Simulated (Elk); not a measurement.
Files that Elk wrote for RbBr, in atomic units. All numbers below come from Elk 11.2.3 with local patches, DFT, PBE, all-electron APW+lo, Dirac cores, scalar-relativistic bands.

```
CELL_PARAMETERS angstrom
0.00000 3.45595 3.45595
3.45595 0.00000 3.45595
3.45595 3.45595 0.00000
ATOMIC_POSITIONS crystal
Rb 0.00000 0.00000 0.00000
Br 0.50000 0.50000 0.50000
```

The cell is the one relaxed in the Materials Project (mp-22867), not relaxed further here; entries there can be hypothetical.

The runs use a Γ-centred 7×7×7 k mesh, Fermi–Dirac smearing of 0.0136 eV, R·Kmax = 8 on the mean sphere radius, lmax = 10, no spin polarisation; local orbitals for empty d or f shells were added to the species files; no run of a second program bears this one out, and levels, gaps and moments can depend on Elk's basis and start.

LINENGY.OUT

```
Species : 1 (Rb), atom : 1
 APW functions :
  l = 0, energy derivative = 0 :   0.1500000000    
  l = 1, energy derivative = 0 :   0.1500000000    
  l = 2, energy derivative = 0 :   0.1500000000    
  l = 3, energy derivative = 0 :   0.1500000000    
  l = 4, energy derivative = 0 :   0.1500000000    
  l = 5, energy derivative = 0 :   0.1500000000    
  l = 6, energy derivative = 0 :   0.1500000000    
  l = 7, energy derivative = 0 :   0.1500000000    
  l = 8, energy derivative = 0 :   0.1500000000    
  l = 9, energy derivative = 0 :   0.1500000000    
  l = 10, energy derivative = 0 :   0.1500000000    
 local-orbital functions :
  l.o. = 1, l = 0, energy derivative = 0 :   0.1500000000    
  l.o. = 1, l = 0, energy derivative = 1 :   0.1500000000    
  l.o. = 2, l = 1, energy derivative = 0 :   0.1500000000    
  l.o. = 2, l = 1, energy derivative = 1 :   0.1500000000    
  l.o. = 3, l = 0, energy derivative = 0 :   0.1500000000    
  l.o. = 3, l = 0, energy derivative = 0 :  -0.8975364825    
  l.o. = 4, l = 1, energy derivative = 0 :   0.1500000000    
  l.o. = 4, l = 1, energy derivative = 0 :  -0.2712868312    
  l.o. = 5, l = 2, energy derivative = 0 :   0.3000000000    
  l.o. = 5, l = 2, energy derivative = 1 :   0.3000000000    
Species : 2 (Br), atom : 1
 APW functions :
  l = 0, energy derivative = 0 :   0.1500000000    
  l = 1, energy derivative = 0 :   0.1500000000    
  l = 2, energy derivative = 0 :   0.1500000000    
  l = 3, energy derivative = 0 :   0.1500000000    
  l = 4, energy derivative = 0 :   0.1500000000    
  l = 5, energy derivative = 0 :   0.1500000000    
  l = 6, energy derivative = 0 :   0.1500000000    
  l = 7, energy derivative = 0 :   0.1500000000    
  l = 8, energy derivative = 0 :   0.1500000000    
  l = 9, energy derivative = 0 :   0.1500000000    
  l = 10, energy derivative = 0 :   0.1500000000    
 local-orbital functions :
  l.o. = 1, l = 0, energy derivative = 0 :   0.1500000000    
  l.o. = 1, l = 0, energy derivative = 1 :   0.1500000000    
  l.o. = 2, l = 1, energy derivative = 0 :   0.1500000000    
  l.o. = 2, l = 1, energy derivative = 1 :   0.1500000000    
  l.o. = 3, l = 2, energy derivative = 0 :   0.1500000000    
  l.o. = 3, l = 2, energy derivative = 1 :   0.1500000000    
  l.o. = 4, l = 2, energy derivative = 0 :   0.1500000000    
  l.o. = 4, l = 2, energy derivative = 0 :   -2.145093025    
  l.o. = 5, l = 0, energy derivative = 0 :   0.1500000000    
  l.o. = 5, l = 0, energy derivative = 0 :  -0.3626178321    
  l.o. = 6, l = 2, energy derivative = 0 :   0.1500000000    
  l.o. = 6, l = 2, energy derivative = 1 :   0.1500000000    
  l.o. = 6, l = 2, energy derivative = 2 :   0.1500000000
```

EVALCORE.OUT

```
Species :    1 (Rb), atom :    1
 n =  1, l =  0, k =  1 :   -552.0094692    
 n =  2, l =  0, k =  1 :   -73.49809713    
 n =  2, l =  1, k =  1 :   -66.63586748    
 n =  2, l =  1, k =  2 :   -64.40204215    
 n =  3, l =  0, k =  1 :   -10.68183396    
 n =  3, l =  1, k =  1 :   -8.223551267    
 n =  3, l =  1, k =  2 :   -7.888011388    
 n =  3, l =  2, k =  2 :   -3.588239906    
 n =  3, l =  2, k =  3 :   -3.531279882    
Species :    2 (Br), atom :    1
 n =  1, l =  0, k =  1 :   -488.9609466    
 n =  2, l =  0, k =  1 :   -63.35618370    
 n =  2, l =  1, k =  1 :   -57.02170551    
 n =  2, l =  1, k =  2 :   -55.27593776    
 n =  3, l =  0, k =  1 :   -8.439856373    
 n =  3, l =  1, k =  1 :   -6.237558469    
 n =  3, l =  1, k =  2 :   -5.986403075
```

(1) The reference level, the valence-band top, lies at -0.01018 Ha. How far below it, in eV, is the 1s level of the first atom?

## Answers

(1) 15020.7 eV.

Run time: the Elk run behind this (2 atoms in its input) took 84 s on one thread of Arm Neoverse V2. Command: `OMP_NUM_THREADS=1 elk`. The host was shared with other jobs, which can slow a run.
